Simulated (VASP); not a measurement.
Set up this calculation in VASP 6.6.1, as the native input.

```
Task                   : band structure
Functional             : PBE
Potentials or basis    : VASP PAW PBE potentials, release 64 (Cu, O)
Cutoff                 : 520 eV
k mesh                 : 10 × 10 × 5
Occupations            : fermi-dirac, width 0.05 eV
Spin                   : no spin polarisation
Further INCAR settings : ALGO = Normal; EDIFF = 1e-06; NBANDS = 25
```

The system is CuO (Tenorite).

```
Cu O
1.0
     2.34185   -1.71130    0.00000
     2.34185    1.71130    0.00000
    -0.85003    0.00000    5.05787
Cu O
2 2
Direct
  0.50000 0.00000 0.50000
  0.00000 0.50000 0.00000
  0.41840 0.58160 0.75000
  0.58160 0.41840 0.25000
```

The input as run:

POSCAR

```
CuO
1.0
    2.3418500000     -1.7113000000      0.0000000000
    2.3418500000      1.7113000000      0.0000000000
   -0.8500274268      0.0000000000      5.0578693947
Cu O
2 2
Direct
    0.5000000000      0.0000000000      0.5000000000
    0.0000000000      0.5000000000      0.0000000000
    0.4184000000      0.5816000000      0.7500000000
    0.5816000000      0.4184000000      0.2500000000
```

INCAR.step1

```
SYSTEM = CuO
PREC = Accurate
ENCUT = 520
EDIFF = 1E-6
ISMEAR = -1
SIGMA = 0.05
LREAL = .False.
LASPH = .True.
NELM = 100
ALGO = Normal
ISIF = 2
LWAVE = .False.
LCHARG = .True.
LMAXMIX = 4
GGA = PE
NBANDS = 25
```

KPOINTS.step1

```
regular mesh
0
Gamma
  10 10 5
  0 0 0
```

INCAR.step2

```
SYSTEM = CuO
PREC = Accurate
ENCUT = 520
EDIFF = 1E-6
ISMEAR = 0
SIGMA = 0.05
LREAL = .False.
LASPH = .True.
NELM = 100
ALGO = Normal
ISIF = 2
LWAVE = .False.
LCHARG = .False.
LMAXMIX = 4
GGA = PE
NBANDS = 25
ICHARG = 11
```

KPOINTS.step2

```
path GYFLI,I1ZF1,YX1,XGN,MG
15
line-mode
reciprocal
 0.0000000000  0.0000000000  0.0000000000  G
-0.5000000000 -0.5000000000  0.0000000000  Y

-0.5000000000 -0.5000000000  0.0000000000  Y
-0.5247847702 -0.5247847702  0.3275098836  F

-0.5247847702 -0.5247847702  0.3275098836  F
-0.5000000000 -0.5000000000  0.5000000000  L

-0.5000000000 -0.5000000000  0.5000000000  L
-0.6335075857 -0.3664924143  0.5000000000  I

-0.3664924143  0.3664924143  0.5000000000  I1
 0.0000000000  0.0000000000  0.5000000000  Z

 0.0000000000  0.0000000000  0.5000000000  Z
-0.4752152298 -0.4752152298  0.6724901164  F1

-0.5000000000 -0.5000000000  0.0000000000  Y
-0.6127316330 -0.3872683670  0.0000000000  X1

-0.3872683670  0.3872683670  0.0000000000  X
 0.0000000000  0.0000000000  0.0000000000  G

 0.0000000000  0.0000000000  0.0000000000  G
-0.5000000000  0.0000000000  0.0000000000  N

-0.5000000000  0.0000000000  0.5000000000  M
 0.0000000000  0.0000000000  0.0000000000  G
```

Potentials or basis: VASP PAW PBE potentials, release 64 (Cu, O).

The run is started by

```bash
$ cat potpaw_PBE.64/Cu/POTCAR potpaw_PBE.64/O/POTCAR > POTCAR
$ cp INCAR.step1 INCAR
$ cp KPOINTS.step1 KPOINTS
$ mpirun -np 1 vasp_std > vasp.out
$ cp INCAR.step2 INCAR
$ cp KPOINTS.step2 KPOINTS
$ mpirun -np 1 vasp_std > vasp.out
```

It gave:

- Band gap along the path: none (metal or under the smearing width)

Caveat: the log is that of the step along the path at fixed density, whose energy, stress, charges and moments have no meaning; the run has no spin polarisation; semilocal functionals often make such compounds metallic where correlation or magnetic order opens a gap, which also shifts bond lengths.

Run time: 2.6 min on 1 thread of Intel(R) Xeon(R) Platinum 8259CL CPU @ 2.50GHz (Skylake/Cascade Lake), on a shared host, peak memory 0.25 GiB.
